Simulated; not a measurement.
# LaF3 (I4/mmm): other levels of theory at one geometry

One table from this session's results is given with a row withheld; the runs are named, their logs left out.

A COD entry behind a cell of this session may itself be a prediction, so a difference from it is no test against experiment.

Computed with an electronic-structure code (DFT at several levels, plane waves, PAW, unless a step's input says otherwise).

2 further runs of the same task are left out: 2 that didn't finish.

## The starting structure

The structure is tetragonal, space group I4/mmm (No. 139). Conventional cell: a = 3.887 Å, b = 3.887 Å, c = 6.676 Å, α = 90.00°, β = 90.00°, γ = 90.00°. Around La (site symmetry 4/mmm) lie 12 F at 2.56 to 2.75 Å. F (site symmetry -4m2) is surrounded by 4 La at 2.56 Å and 4 F at 2.56 Å. Around F (site symmetry 4/mmm) lie 8 F at 2.56 Å and 4 La at 2.75 Å.

Structure file:

```
CELL_PARAMETERS angstrom
-1.94359 1.94359 3.33809
1.94359 -1.94359 3.33809
1.94359 1.94359 -3.33809
ATOMIC_POSITIONS crystal
La 0.00000 0.00000 0.00000
F 0.25000 0.75000 0.50000
F 0.75000 0.25000 0.50000
F 0.50000 0.50000 0.00000
```

An earlier run at PBE left this cell at 12.610 Å³/atom and 0.01 GPa (12×12×12 mesh), gap on the mesh 4.86 eV.

Levels to run: r²SCAN; PBEsol; LDA; HSE06. Hardware: 2 threads of Arm Neoverse N1, shared host.

Set-up of the first run:

Input file input.yaml:

```yaml
crystal:
  lattice:
    - [-1.9435899665, 1.9435899665, 3.3380892763]
    - [1.9435899665, -1.9435899665, 3.3380892763]
    - [1.9435899665, 1.9435899665, -3.3380892763]
  atoms:
    - { symbol: La, position: [0.0, 0.0, 0.0] }
    - { symbol: F, position: [0.25, 0.75, 0.5] }
    - { symbol: F, position: [0.75, 0.25, 0.5] }
    - { symbol: F, position: [0.5, 0.5, 0.0] }
basis:
  ecutwfc: 500
  ecutrho_ratio: 4
kpoints:
  mp_grid: { grid: [12, 12, 12] }
hamiltonian:
  xc: r2scan
  pseudopotentials: { paw: { folder: soft_1 } }
scf:
  occupations: { method: gaussian, width: 0.05 }
output:
  forces: true
  stress: true
  eigenvalues: true
  populations: true
  hubbard: { sites: [{ species: La, l: f }] }
  write_density: true
  write_potential: true
  elf: true
  volumetric_format: npy
```

Launch:

```console
> dft run input.yaml --threads 2 --pin off --max-ram 3072MiB --backend cpu --events-out ev --progress --plain --runs-dir out
```

Among the steps run: r²SCAN; PBEsol; LDA; HSE06.

One of the session's tables, all rows but one given; the rest of the session is left out.

```
 level  gap on the mesh (eV)  pressure (GPa)
   PBE                  4.86             0.0
   LDA                  4.85           -11.1
PBEsol                  4.88            -6.1
r²SCAN                  5.68            -3.4
 HSE06                     ?               ?
```

Q: Estimate the row for HSE06 from the others.

The run gave: gap on the mesh (eV): 7.38; pressure (GPa): -3.0. In the column «gap on the mesh (eV)» it is the highest.

The pressure runs from -11.1 GPa (LDA) to 0.0 GPa (PBE); a negative pressure means that level wants a smaller cell, a positive one a larger cell. The gap is widest with HSE06 (7.38 eV) and narrowest with LDA (4.85 eV). Total energies of different levels have different zeros and can't be compared.

Limits of these values: Warnings in the runs' records: pseudo functional mismatch, stress exchange threshold loose, stress scf threshold loose.
